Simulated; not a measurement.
# AuCN: biaxial against axial strain, part 3 of 4

The task, for AuCN: strain the cell in the xy plane and along z independently.

DFT PBE+D3(BJ), scalar-relativistic, plane waves, PAW.

## 20. At p = -0.040, q = 0.000

input.yaml reads:

```yaml
crystal:
  lattice:
    - [3.5151166761, 0.0, 0.0]
    - [-1.7575583381, 3.0441803388, 0.0]
    - [0.0, 0.0, 5.113458]
  atoms:
    - { symbol: C, position: [0.0, 0.0, 0.39928] }
    - { symbol: Au, position: [0.0, 0.0, 0.019144] }
    - { symbol: "N", position: [0.0, 0.0, 0.627577] }
basis:
  ecutwfc: 420
kpoints:
  mp_grid: { grid: [9, 9, 6] }
hamiltonian:
  xc: pbe
  dispersion: d3bj
scf:
  occupations: { method: gaussian, width: 0.05 }
output:
  forces: true
  stress: true
  eigenvalues: true
  write_density: true
  write_potential: true
  elf: true
  volumetric_format: npy
```

On the command line:

```
$ dft run input.yaml --threads 1 --pin off --max-ram 1228MiB --backend cpu --events-out ev --progress --plain --runs-dir out
```

Output (excerpt; [...] marks lines left out):

```text
Warning: RAYON_NUM_THREADS=1 ignored (pool sized by the plan → 1); use --threads N
[...]
Pseudopotentials: kind: paw
Pseudopotential: C, paw, valence charge 4, recommended cutoff 420 eV (normal), C.paw
Pseudopotential: Au, paw, valence charge 19, recommended cutoff 420 eV (normal), Au.paw
Pseudopotential: N, paw, valence charge 5, recommended cutoff 420 eV (normal), N.paw
Functional definition: PBE
[...]
Crystal: 3 atoms, lattice volume = 54.717 Å³
[...]
  atom   3  N      0.00000000    -0.00000000    -0.28400147
[...]
--- Stress (GPa, compression-positive) ---
       -1.044574      -0.000000       0.000000
       -0.000000      -1.044574       0.000000
        0.000000       0.000000      -5.275646
  P = ⅓ Tr σ = -2.4549 GPa (-24.549 kbar)
--- Band table (eV; the first three rows and the last of 48) ---
  k-point 0: bands = ["-98.8830", "-50.7628", "-50.0943", "-50.0943", "-12.1403", "-2.4302", "-1.4201", "1.8364", "2.4375", "2.4375", "2.6127", "2.6127", "3.0360", "3.0360", "11.5586", "12.1344", "12.1344", "13.6572"]
[...]
```

It took 2.3 s on 1 thread of an x86-64 CPU, shared host; peak memory 0.39 GiB.

Density in a lattice plane of the grid's cell (edges 3.52 and 5.11 Å, at 0.000 of the third edge), which holds C and Au and N.

Ten even steps from ' ' (0.02 e/Å³) to '@' (14.57 e/Å³):
```
##**==::                  ::==**
----::..                  ..::--
..                              
                                
....                          ..
::....                      ....
::::..                      ..::
::::..                      ..::
::::..                      ..::
::....                      ....
......                      ....
....                          ..
....                          ..
....                          ..
                                
                                
::::..                      ..::
**++--..                  ..--++
@@%%++::..              ..::++%%
@@%%++--..              ..--++%%
```
Columns run along the first of these edges and rows up along the second, over one cell in 16 and 20 even steps from the bottom left corner. Atoms in the plane (fractional): C at (0.00, 0.40), Au at (0.00, 0.02), N at (0.00, 0.63).

ELF in the same plane.

Ten even steps from ' ' (0.01) to '@' (0.89):
```
####**++==--::..  ..::--==++**##
++++++==----::..  ..::----==++++
::::::::::....      ....::::::::
====----::..          ..::----==
@@@@%%##==::..      ..::==##%%@@
##%%@@%%##==..      ..==##%%@@%%
..--##%%##++::      ::++##%%##--
..--##%%##++::      ::++##%%##--
##%%%%%%##++::      ::++##%%%%%%
@@@@@@%%##++::      ::++##%%@@@@
==++######++::      ::++######++
  ..++##**++::      ::++**##++..
==**##%%##++::      ::++##%%##**
@@@@@@%%##==..      ..==##%%@@@@
######**==--..      ..--==**####
----------::..      ..::--------
========----::..  ..::----======
##****++==--::..  ..::--==++****
%%##**++++==--..  ..--==++++**##
%%##**++++==--..  ..--==++++**##
```
Columns run along the first of these edges and rows up along the second, over one cell in 16 and 20 even steps from the bottom left corner. Atoms in the plane (fractional): C at (0.00, 0.40), Au at (0.00, 0.02), N at (0.00, 0.63).

Both are smooth fields of the valence electrons: close to the nuclei they are not physical.

Maxima of ELF outside the ion cores: 0.90 in the shell around C, 0.5 Å from C; 0.89 in the shell around N, 0.5 Å from N; 0.85 beside C, off the lines to its neighbours, 0.6 Å from C.

## 21. Changed: occupations.method tetrahedron, width left out

input.yaml, as its differences from that of step 20:

```diff
@@ -17,10 +17,6 @@
 scf:
-  occupations: { method: gaussian, width: 0.05 }
+  occupations: { method: tetrahedron }
 output:
   forces: true
+  eigenvalues: true
   stress: true
-  eigenvalues: true
-  write_density: true
-  write_potential: true
-  elf: true
-  volumetric_format: npy
```

On the command line:

```
$ dft run input.yaml --threads 1 --pin off --max-ram 1228MiB --backend cpu --events-out ev --progress --plain --runs-dir out
```

Output (excerpt; [...] marks lines left out):

```text
Warning: output.forces, output.stress, relax.cell or npt_langevin: where a Kohn–Sham band that disperses or a degenerate level is filled in part under the method tetrahedron, the forces or the stress that this run publishes need not agree with its energy (scf.occupations.method in the [...]
Warning: RAYON_NUM_THREADS=1 ignored (pool sized by the plan → 1); use --threads N
[...]
Pseudopotentials: kind: paw
Pseudopotential: C, paw, valence charge 4, recommended cutoff 420 eV (normal), C.paw
Pseudopotential: Au, paw, valence charge 19, recommended cutoff 420 eV (normal), Au.paw
[...]
--- Forces (eV/Å), atoms counted from 1 ---
  atom   1  C     -0.00000000     0.00000000     0.25091473
  atom   2  Au    -0.00000000     0.00000000     0.03321993
  atom   3  N      0.00000000     0.00000000    -0.28416502
[...]
--- Stress (GPa, compression-positive) ---
       -1.044778       0.000000       0.000000
        0.000000      -1.044778       0.000000
        0.000000       0.000000      -5.276142
  P = ⅓ Tr σ = -2.4552 GPa (-24.552 kbar)
--- Band table (eV; the first three rows and the last of 48) ---
  k-point 0: bands = ["-98.8830", "-50.7627", "-50.0943", "-50.0943", "-12.1403", "-2.4302", "-1.4200", "1.8365", "2.4375", "2.4375", "2.6127", "2.6127", "3.0361", "3.0361", "11.5587", "12.1344", "12.1344", "13.6573"]
[...]
```

It took 1.7 s on 1 thread of an x86-64 CPU, shared host; peak memory 0.39 GiB.

| run | ending | energy change | pressure (GPa) | gap (eV) | force (eV/Å) | cycles | time |
| --- | --- | --- | --- | --- | --- | --- | --- |
| step 20 | converged | 0 | -2.5 | 1.64 | 0.28 | 7 | 2.3 s |
| variant | converged | 0.0 meV/atom (σ→0) | -2.5 | 1.64 | 0.28 | 8 | 1.7 s |

The changed input (smearing) leaves the energy the same to the digits printed.

## 22. At p = -0.040, q = 0.080

input.yaml, as its differences from that of step 20:

```diff
@@ -4,3 +4,3 @@
     - [-1.7575583381, 3.0441803388, 0.0]
-    - [0.0, 0.0, 5.113458]
+    - [0.0, 0.0, 5.52253464]
   atoms:
```

On the command line:

```
$ dft run input.yaml --threads 1 --pin off --max-ram 1228MiB --backend cpu --events-out ev --progress --plain --runs-dir out
```

Output (excerpt; [...] marks lines left out):

```text
[...]
SCF converged after 7 iterations
Free energy (F): -13782.907675 eV
[...]
E sigma→0 (E₀):  -13782.907675 eV
Fermi energy:    5.250658 eV
[...]
--- Forces (eV/Å), atoms counted from 1 ---
  atom   1  C     -0.00000000     0.00000000     6.11108691
  atom   2  Au    -0.00000000    -0.00000000     0.46992449
  atom   3  N      0.00000000    -0.00000000    -6.58102688
[...]
--- Stress (GPa, compression-positive) ---
       -1.274113       0.000000       0.000000
        0.000000      -1.274113       0.000000
        0.000000       0.000000     -53.118175
  P = ⅓ Tr σ = -18.5555 GPa (-185.555 kbar)
--- Band table (eV; the first three rows and the last of 48) ---
  k-point 0: bands = ["-99.5749", "-51.3521", "-50.8354", "-50.8354", "-11.8771", "-2.4018", "-2.0033", "1.0389", "2.0442", "2.0442", "2.2349", "2.2349", "2.5384", "2.5384", "9.0487", "10.2381", "10.2381", "12.4020"]
[...]
```

Wall time 2.4 s (1 thread of an x86-64 CPU, shared host); peak memory 0.4 GiB.

Density in a lattice plane of the grid's cell (edges 3.52 and 5.52 Å, at 0.000 of the third edge), which holds C and Au and N.

Values in e/Å³, 12 rows by 8 columns:
```
 6.01  3.58  0.70  0.14  0.06  0.14  0.70  3.58
 0.82  0.54  0.20  0.06  0.03  0.06  0.20  0.54
 1.33  0.76  0.21  0.05  0.02  0.05  0.21  0.76
 3.60  2.15  0.41  0.07  0.02  0.07  0.41  2.15
 3.80  2.21  0.45  0.08  0.02  0.08  0.45  2.21
 2.65  1.47  0.37  0.07  0.03  0.07  0.37  1.47
 1.78  1.28  0.37  0.07  0.03  0.07  0.37  1.28
 1.84  1.11  0.31  0.07  0.03  0.07  0.31  1.11
 0.91  0.59  0.22  0.06  0.03  0.06  0.22  0.59
 2.21  1.28  0.37  0.10  0.05  0.10  0.37  1.28
10.27  6.18  1.20  0.19  0.07  0.19  1.20  6.18
14.45  8.42  1.72  0.22  0.08  0.22  1.72  8.42
```
Columns run along the first of these edges and rows up along the second, over one cell in 8 and 12 even steps from the bottom left corner. Atoms in the plane (fractional): C at (0.00, 0.40), Au at (0.00, 0.02), N at (0.00, 0.63).

ELF in the same plane.

Values, 12 rows by 8 columns:
```
0.55 0.50 0.36 0.21 0.06 0.21 0.36 0.50
0.19 0.18 0.16 0.09 0.03 0.09 0.16 0.18
0.88 0.81 0.47 0.09 0.01 0.09 0.47 0.81
0.37 0.76 0.72 0.22 0.01 0.22 0.72 0.76
0.29 0.71 0.70 0.26 0.01 0.26 0.70 0.71
0.83 0.83 0.68 0.25 0.01 0.25 0.68 0.83
0.07 0.50 0.64 0.24 0.02 0.24 0.64 0.50
0.69 0.80 0.70 0.21 0.01 0.21 0.70 0.80
0.75 0.66 0.42 0.14 0.02 0.14 0.42 0.66
0.32 0.31 0.27 0.17 0.05 0.17 0.27 0.31
0.69 0.57 0.43 0.25 0.07 0.25 0.43 0.57
0.78 0.59 0.47 0.28 0.07 0.28 0.47 0.59
```
Columns run along the first of these edges and rows up along the second, over one cell in 8 and 12 even steps from the bottom left corner. Atoms in the plane (fractional): C at (0.00, 0.40), Au at (0.00, 0.02), N at (0.00, 0.63).

Both are smooth fields of the valence electrons: close to the nuclei they are not physical.

Outside the cores ELF peaks at 0.91 in the shell around C, 0.6 Å from C; 0.88 in the shell around N, 0.7 Å from N; 0.84 beside C, off the lines to its neighbours, 0.7 Å from C.

## 23. Point p = 0.000, q = -0.040

input.yaml, as its differences from that of step 22:

```diff
@@ -2,5 +2,5 @@
   lattice:
-    - [3.5151166761, 0.0, 0.0]
-    - [-1.7575583381, 3.0441803388, 0.0]
-    - [0.0, 0.0, 5.52253464]
+    - [3.661579871, 0.0, 0.0]
+    - [-1.8307899355, 3.1710211862, 0.0]
+    - [0.0, 0.0, 4.90891968]
   atoms:
@@ -22,5 +22 @@
   eigenvalues: true
-  write_density: true
-  write_potential: true
-  elf: true
-  volumetric_format: npy
```

On the command line:

```
$ dft run input.yaml --threads 1 --pin off --max-ram 1228MiB --backend cpu --events-out ev --progress --plain --runs-dir out
```

Output (excerpt; [...] marks lines left out):

```text
Warning: RAYON_NUM_THREADS=1 ignored (pool sized by the plan → 1); use --threads N
[...]
Pseudopotentials: kind: paw
Pseudopotential: C, paw, valence charge 4, recommended cutoff 420 eV (normal), C.paw
Pseudopotential: Au, paw, valence charge 19, recommended cutoff 420 eV (normal), Au.paw
Pseudopotential: N, paw, valence charge 5, recommended cutoff 420 eV (normal), N.paw
Functional definition: PBE
[...]
Crystal: 3 atoms, lattice volume = 56.997 Å³
[...]
  atom   3  N      0.00000000     0.00000000     4.37278031
[...]
--- Stress (GPa, compression-positive) ---
       -1.393239      -0.000000      -0.000000
       -0.000000      -1.393239       0.000000
       -0.000000       0.000000      34.388646
  P = ⅓ Tr σ = 10.5341 GPa (105.341 kbar)
--- Band table (eV; the first three rows and the last of 48) ---
  k-point 0: bands = ["-99.4148", "-51.3771", "-50.6043", "-50.6043", "-13.1173", "-3.5135", "-1.7118", "1.4238", "1.4238", "1.6840", "1.7797", "1.7797", "2.5904", "2.5904", "12.0280", "12.2432", "12.2432", "13.2124"]
[...]
```

Run time: 1.8 s. Hardware: 1 thread of an x86-64 CPU, shared host; peak memory 0.4 GiB.

## 24. A run with other settings

input.yaml, as its differences from that of step 23:

```diff
@@ -10,3 +10,3 @@
 basis:
-  ecutwfc: 420
+  ecutwfc: "20 eV"
 kpoints:
@@ -18,5 +18,6 @@
   occupations: { method: gaussian, width: 0.05 }
+  max_iter: 50
 output:
   forces: true
+  eigenvalues: true
   stress: true
-  eigenvalues: true
```

On the command line:

```
$ dft run input.yaml --threads 1 --pin off --max-ram 1228MiB --backend cpu --events-out ev --progress --plain --runs-dir out
```

Output:

```text
Error: inconsistent input (basis.ecutwfc, kpoints): the smallest per-k basis holds n_pw = 9 plane waves (k-point 0, counted from 0 among those solved) but the deck needs at least 15 band(s) per channel, and no run solves more bands than the smallest per-k basis has plane waves; raise basis.ecutwfc until the smallest per-k basis, which caps the automatic band count, holds at least 15 plane waves
```

Wall time 0.05 s (1 thread, shared host); peak memory 0.09 GiB.

## 25. Reading the log

The run ended at the input check. Its message: «inconsistent input (basis.ecutwfc, kpoints): the smallest per-k basis holds n_pw = 9 plane waves (k-point 0, counted from 0 among those solved) but the deck needs at least 15 band(s) per channel ...»

Look at the input: basis.ecutwfc is 20 eV. The cutoff lies far under what these potentials need. At this value the smallest basis holds 9 plane waves, fewer than the 15 bands to be solved.

The cure: set basis.ecutwfc to 420.

## 26. Point p = 0.000, q = 0.040

input.yaml, as its differences from that of step 23:

```diff
@@ -4,3 +4,3 @@
     - [-1.8307899355, 3.1710211862, 0.0]
-    - [0.0, 0.0, 4.90891968]
+    - [0.0, 0.0, 5.31799632]
   atoms:
```

On the command line:

```
$ dft run input.yaml --threads 1 --pin off --max-ram 1228MiB --backend cpu --events-out ev --progress --plain --runs-dir out
```

Output (excerpt; [...] marks lines left out):

```text
[...]
SCF converged after 7 iterations
Free energy (F): -13783.473347 eV
[...]
E sigma→0 (E₀):  -13783.473347 eV
Fermi energy:    4.842508 eV
[...]
--- Forces (eV/Å), atoms counted from 1 ---
  atom   1  C     -0.00000000     0.00000000     3.43846661
  atom   2  Au    -0.00000000     0.00000000     0.31313543
  atom   3  N      0.00000000    -0.00000000    -3.75176851
[...]
--- Stress (GPa, compression-positive) ---
       -1.482550      -0.000000       0.000000
       -0.000000      -1.482550      -0.000000
        0.000000      -0.000000     -31.840937
  P = ⅓ Tr σ = -11.6020 GPa (-116.020 kbar)
--- Band table (eV; the first three rows and the last of 48) ---
  k-point 0: bands = ["-100.0408", "-51.8714", "-51.2775", "-51.2775", "-12.8777", "-3.1274", "-2.6128", "0.9438", "1.3646", "1.3646", "1.5247", "1.5247", "1.8655", "1.8655", "9.4775", "10.1083", "10.1083", "11.9315"]
[...]
```

Wall time 1.8 s (1 thread of an x86-64 CPU, shared host); peak memory 0.4 GiB.

## 27. Changed: symmetry.detect false

input.yaml, as its differences from that of step 26:

```diff
@@ -9,2 +9,3 @@
     - { symbol: "N", position: [0.0, 0.0, 0.627577] }
+  symmetry: { detect: false }
 basis:
@@ -20,3 +21,3 @@
   forces: true
+  eigenvalues: true
   stress: true
-  eigenvalues: true
```

On the command line:

```
$ dft run input.yaml --threads 1 --pin off --max-ram 1228MiB --backend cpu --events-out ev --progress --plain --runs-dir out
```

Output:

```text
Warning: RAYON_NUM_THREADS=1 ignored (pool sized by the plan → 1); use --threads N
Engine: dft, x86_64-unknown-linux-gnu
Pseudopotentials: kind: paw
Pseudopotential: C, paw, valence charge 4, recommended cutoff 420 eV (normal), C.paw
Pseudopotential: Au, paw, valence charge 19, recommended cutoff 420 eV (normal), Au.paw
Pseudopotential: N, paw, valence charge 5, recommended cutoff 420 eV (normal), N.paw
Functional definition: PBE
  parameter kappa = 0.804
  parameter beta = 0.06672455060314922
  exchange = pbe_x(kappa = kappa, mu = beta*pi^2/3)
  correlation = pbe_c(beta = beta)
Crystal: 3 atoms, lattice volume = 61.747 Å³
Basis set: ecut = 420 eV, 1193 PW (Γ), exchange–correlation on 50×50×72 points (8 copies of the dense FFT grid, shifted against one another)
Bands: 18, of which v1, the nominal top of the filled ones, is band 14 counted from 1 (13 counted from 0)
Symmetry: 1 space group operations
k-points: 244 of 486 (time reversal used)
Non-local potential: C, projectors of the file, l = 0: 2, l = 1: 2, l = 2: 1
Non-local potential: Au, projectors of the file, l = 0: 3, l = 1: 2, l = 2: 2, l = 3: 1
Non-local potential: N, projectors of the file, l = 0: 2, l = 1: 2, l = 2: 1
PAW form: soft (Blöchl's): semilocal exchange-correlation on the pseudo side does not see the compensation charge
PAW one-centre angular grid: C, 110 points (default); XC on 64 Gauss nodes
PAW one-centre angular grid: Au, 590 points (default); XC on 64 Gauss nodes
PAW one-centre angular grid: N, 110 points (default); XC on 64 Gauss nodes
Initial density: superposition of atomic densities (neutral atoms: chi_scale 0, normalization atom), corrected by the library's trained network
Initial wavefunctions: pseudopotential atomic-orbital guess
Functional: x = pbe(κ = 0.804, μ = 0.2195149727645171), c = pbe(β = 0.06672455060314922)
SCF iter   1: F=—  HF=-13783.469865 eV  |F-HF|=—  |Δ(HF+E_count)|=         —  Δρ=3.00e-3  dr2=3.86e-3  ethr=1.77e-3  ⟨swp⟩=6.2  Hψ=21640  notcnv=0
preconditioner: auto → Resta (q_TF=auto, 2.391 Å⁻¹)  ε∞=5.4  [insulator: Δε(μ)=2.054 eV  Ē_g=10.083 eV  σ=0.050 eV  W_gap=1.00  n_scr=22 (ndim 8)  ℏωp=21.1 eV  f_vac=0.156  D(μ)=0.00/eV (n_scr^D=0)  ε∞_Penn≈5.4]
SCF iter   2: F=—  HF=-13783.472364 eV  |F-HF|=—  |Δ(HF+E_count)|=   2.50e-3  Δρ=1.44e-3  dr2=1.08e-3  ethr=1.38e-5  ⟨swp⟩=2.6  Hψ=8616  notcnv=0
SCF iter   3: F=—  HF=-13783.473311 eV  |F-HF|=—  |Δ(HF+E_count)|=   9.47e-4  Δρ=8.69e-4  dr2=5.86e-4  ethr=3.87e-6  ⟨swp⟩=2.2  Hψ=6612  notcnv=0
SCF iter   4: F=—  HF=-13783.473302 eV  |F-HF|=—  |Δ(HF+E_count)|=   9.06e-6  Δρ=1.93e-4  dr2=5.01e-5  ethr=2.09e-6  ⟨swp⟩=2.5  Hψ=6115  notcnv=0
SCF iter   5: F=—  HF=-13783.473346 eV  |F-HF|=—  |Δ(HF+E_count)|=   4.33e-5  Δρ=7.73e-5  dr2=7.19e-6  ethr=1.79e-7  ⟨swp⟩=2.2  Hψ=6399  notcnv=0
SCF iter   6: F=—  HF=-13783.473346 eV  |F-HF|=—  |Δ(HF+E_count)|=   8.56e-7  Δρ=3.53e-5  dr2=8.12e-7  ethr=2.57e-8  ⟨swp⟩=2.3  Hψ=6542  notcnv=0
SCF iter   7: F=-13783.473347 eV  HF=-13783.473347 eV  |F-HF|=6.90e-8  |Δ(HF+E_count)|=   3.37e-7  Δρ=1.07e-5  dr2=8.32e-8  ethr=3.57e-10  ⟨swp⟩=3.3  Hψ=19075  notcnv=0
SCF 1 converged in 7 iterations: F = -13783.473347 eV  dr2 = 8.32e-8
SCF converged after 7 iterations
Free energy (F): -13783.473347 eV
Harris-Foulkes:  -13783.473347 eV  (|F-HF|=6.90e-8)
Internal energy: -13783.473347 eV  (E = F + TS)
E sigma→0 (E₀):  -13783.473347 eV
Fermi energy:    4.842505 eV
--- Per-component energies (eV) ---
  E_band       = -521.438329
  E_kinetic    = 811.868187
  E_local      = -3625.342091  (includes V_loc(G=0)·N_el)
  E_nonlocal   = 147.498871
  E_hartree    = 1466.719996
  E_xc         = -329.948054
  E_vxc        = -402.433575  (∫ρ·V_xc dr)
  E_paw        = -9932.371797  (= ΣΔE_a)
  E_vpaw       = -386.461311  (= ΣTr[D̂ρ^β])
  E_aug_tail   = 0.001540  (compensation charges beyond the density's cutoff)
  E_ewald      = -2321.369370
  E_disp       = -0.530629  (pairwise vdW)
  E_smearing   = -0.000000  (= −TS)
  E_closure    = 0.000000  (closes the sum)
  Σ components = -13783.473347   (vs F -13783.473347, Δ=0.00e0)
--- Forces (eV/Å), atoms counted from 1 ---
  atom   1  C     -0.00000002     0.00000001     3.43847668
  atom   2  Au     0.00000008    -0.00000001     0.31313440
  atom   3  N      0.00000005     0.00000002    -3.75177619
  max |Σ_I F_I| component: 1.65e-4 eV/Å
--- Stress (GPa, compression-positive) ---
       -1.482543      -0.000000      -0.000000
       -0.000000      -1.482543       0.000000
       -0.000000       0.000000     -31.840965
  P = ⅓ Tr σ = -11.6020 GPa (-116.020 kbar)
--- Band table (eV; the first three rows and the last of 244) ---
  k-point 0: bands = ["-100.0408", "-51.8714", "-51.2775", "-51.2775", "-12.8777", "-3.1274", "-2.6128", "0.9438", "1.3646", "1.3646", "1.5247", "1.5247", "1.8655", "1.8655", "9.4775", "10.1083", "10.1083", "11.9315"]
  k-point 1: bands = ["-100.0408", "-51.8714", "-51.2775", "-51.2775", "-12.8604", "-3.9503", "-1.6092", "0.8803", "0.8803", "0.9432", "1.8659", "1.8659", "2.1279", "2.1279", "8.9289", "9.7930", "9.7930", "11.9329"]
  k-point 2: bands = ["-100.0408", "-51.8714", "-51.2775", "-51.2775", "-12.8250", "-4.6405", "-0.4967", "0.5233", "0.5233", "0.9331", "1.8669", "1.8669", "2.7498", "2.7498", "7.9801", "9.1785", "9.1785", "11.7179"]
  k-point 243: bands = ["-100.0407", "-51.8709", "-51.2830", "-51.2794", "-12.7382", "-3.7346", "-1.3429", "0.0651", "0.6483", "1.4537", "1.5450", "1.9597", "2.3239", "3.3126", "7.7274", "9.3513", "9.6662", "11.3076"]
```

It took 7.8 s on 1 thread of an x86-64 CPU, shared host; peak memory 0.59 GiB.

| run | ending | energy change | pressure (GPa) | gap (eV) | force (eV/Å) | cycles | time |
| --- | --- | --- | --- | --- | --- | --- | --- |
| step 26 | converged | 0 | -11.6 | 2.05 | 3.75 | 7 | 1.8 s |
| variant | converged | 0.0 meV/atom | -11.6 | 2.05 | 3.75 | 7 | 7.8 s |

Energy and cycle count are those of the reference, so the change (use of symmetry) left the result and the number of cycles as they were. Cost: 7.8 s against 1.8 s.

## 28. Point p = 0.040, q = -0.080

input.yaml, as its differences from that of step 26:

```diff
@@ -2,5 +2,5 @@
   lattice:
-    - [3.661579871, 0.0, 0.0]
-    - [-1.8307899355, 3.1710211862, 0.0]
-    - [0.0, 0.0, 5.31799632]
+    - [3.8080430658, 0.0, 0.0]
+    - [-1.9040215329, 3.2978620337, 0.0]
+    - [0.0, 0.0, 4.70438136]
   atoms:
```

On the command line:

```
$ dft run input.yaml --threads 1 --pin off --max-ram 1228MiB --backend cpu --events-out ev --progress --plain --runs-dir out
```

Output (excerpt; [...] marks lines left out):

```text
[...]
SCF converged after 7 iterations
Free energy (F): -13782.615300 eV
[...]
E sigma→0 (E₀):  -13782.615300 eV
Fermi energy:    5.363363 eV
[...]
--- Forces (eV/Å), atoms counted from 1 ---
  atom   1  C     -0.00000000    -0.00000000    -9.45039087
  atom   2  Au    -0.00000000    -0.00000000    -0.70637249
  atom   3  N      0.00000000    -0.00000000    10.15646367
[...]
--- Stress (GPa, compression-positive) ---
       -1.519745       0.000000       0.000000
       -0.000000      -1.519745      -0.000000
        0.000000      -0.000000      84.237719
  P = ⅓ Tr σ = 27.0661 GPa (270.661 kbar)
--- Band table (eV; the first three rows and the last of 48) ---
  k-point 0: bands = ["-99.9164", "-51.9872", "-51.0838", "-51.0838", "-14.0022", "-4.6048", "-1.8733", "0.4565", "0.4565", "1.0081", "1.0081", "1.5258", "2.1594", "2.1594", "12.2761", "12.5993", "12.5993", "13.1833"]
[...]
```

Run time: 1.8 s. Hardware: 1 thread of an x86-64 CPU, shared host; peak memory 0.4 GiB.

(Part 3 of 4 ends here.)
